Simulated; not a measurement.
The system is TaRu.

```xyz
2
Lattice="1.6541 -2.3416 0.0000 1.6541 2.3416 0.0000 0.0000 0.0000 4.1624" Properties=species:S:1:pos:R:3 pbc="T T T"
Ta    1.6541    0.0000    2.0812
Ru    0.0000    0.0000    0.0000
```

The cell comes from a database or a generator and needn't be the stable form of this composition.

Program: an electronic-structure code. Alike in all runs: potentials or basis built-in PAW; cell as given; smearing fermi-dirac 0.05 eV. Hardware: 2 threads of Arm Neoverse V1, with other jobs on the host.

Q: Order these runs on this cell by their wall time, lowest first.
A. task band structure; level BLYP; spin off; k mesh 10 × 10 × 7; cutoff (eV) 420; points for each segment of the path 14; mesh quality not flagged
B. task projected density of states; level PBEsol; spin off; k mesh 6 × 6 × 4; cutoff (eV) 420; mesh quality coarse
C. task band structure; level PBEsol; spin SOC, no magnetisation; k mesh 10 × 10 × 7; cutoff (eV) 420; points for each segment of the path 14; mesh quality not flagged
D. task band structure; level r2SCAN; spin off; k mesh 10 × 10 × 7; cutoff (eV) 500; points for each segment of the path 14; mesh quality not flagged

A: B (2.2 s), A (4.9 s), D (10 s), C (34 s).

Caveats: some runs use coarse meshes; the density of states is complete only up to the lowest level of the last band computed (some runs).

Not every run made on this cell is shown here.
